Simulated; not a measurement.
# NiPS3: the cost of one run

Computed with an electronic-structure code (DFT PBE+U+D3(BJ), scalar-relativistic, plane waves, PAW, unless a step's input says otherwise).

## 1. The structure to begin with

Symmetry: C2/m, No. 12, monoclinic system. Conventional cell: a = 5.799 Å, b = 10.048 Å, c = 6.543 Å, α = 90.00°, β = 107.01°, γ = 90.00°. Ni (site symmetry 2) has 6 S at 2.45 to 2.46 Å as nearest neighbours. Around P (site symmetry m) lie 3 S at 2.04 Å and 1 P at 2.17 Å. Around S (site symmetry 1) lie 1 P at 2.04 Å and 2 Ni at 2.45 Å. S (site symmetry m) is surrounded by 1 P at 2.04 Å and 2 Ni at 2.46 Å.

Structure file:

```cif
data_structure
_symmetry_space_group_name_H-M 'C2/m'
_symmetry_Int_Tables_number 12
_cell_length_a 5.7991
_cell_length_b 10.0480
_cell_length_c 6.5425
_cell_angle_alpha 90.000
_cell_angle_beta 107.007
_cell_angle_gamma 90.000
_cell_volume 364.56
loop_
_atom_site_label
_atom_site_type_symbol
_atom_site_symmetry_multiplicity
_atom_site_Wyckoff_symbol
_atom_site_fract_x
_atom_site_fract_y
_atom_site_fract_z
_atom_site_occupancy
Ni1 Ni 4 g 0.50000 0.16680 0.00000 1
P1 P 4 i 0.05840 0.00000 0.17351 1
S1 S 8 j 0.25372 0.17157 0.24699 1
S2 S 4 i 0.26086 0.00000 0.75286 1
```

## 2. Fm

input.yaml

```yaml
crystal:
  lattice:
    - [5.7991306485, 0.0, 0.002708499]
    - [0.0, 10.0479535345, 0.0]
    - [-1.9164912757, 0.0, 6.2555515915]
  atoms:
    - { symbol: Ni, position: [0.0, 0.6668015439, 0.0], spin: 2.0 }
    - { symbol: Ni, position: [0.5, 0.1668015439, 0.0], spin: 2.0 }
    - { symbol: Ni, position: [0.0, 0.3331984561, 0.0], spin: 2.0 }
    - { symbol: Ni, position: [0.5, 0.8331984561, 0.0], spin: 2.0 }
    - { symbol: P, position: [0.0584041487, 0.0, 0.1735133455] }
    - { symbol: P, position: [0.5584041487, 0.5, 0.1735133455] }
    - { symbol: P, position: [0.4415958513, 0.5, 0.8264866545] }
    - { symbol: P, position: [0.9415958513, 0.0, 0.8264866545] }
    - { symbol: S, position: [0.2537174764, 0.1715714125, 0.246990389] }
    - { symbol: S, position: [0.7537174764, 0.6715714125, 0.246990389] }
    - { symbol: S, position: [0.2462825236, 0.6715714125, 0.753009611] }
    - { symbol: S, position: [0.7462825236, 0.1715714125, 0.753009611] }
    - { symbol: S, position: [0.2608560754, 0.0, 0.7528588675] }
    - { symbol: S, position: [0.7608560754, 0.5, 0.7528588675] }
    - { symbol: S, position: [0.2391439246, 0.5, 0.2471411325] }
    - { symbol: S, position: [0.7391439246, 0.0, 0.2471411325] }
    - { symbol: S, position: [0.2537174764, 0.8284285875, 0.246990389] }
    - { symbol: S, position: [0.7537174764, 0.3284285875, 0.246990389] }
    - { symbol: S, position: [0.2462825236, 0.3284285875, 0.753009611] }
    - { symbol: S, position: [0.7462825236, 0.8284285875, 0.753009611] }
magnetization:
  spin_polarized: true
scf:
  occupations: { method: gaussian, width: 0.02 }
output:
  forces: true
  stress: true
  populations: true
hamiltonian:
  dispersion: d3bj
  hubbard: { sites: [{ species: Ni, l: d, u_eff: 4.0 }] }
  xc: pbe
kpoints:
  mp_grid: { grid: [5, 3, 4] }
```

Started as:

```console
$ dft run input.yaml --threads 8 --pin off --max-ram 16384MiB --backend cpu --events-out ev --progress --plain --runs-dir out
```

Q: Estimate wall time and peak memory on 8 threads of Arm Neoverse V1, shared host.

About 47 s, with a peak of 2.9 GiB.
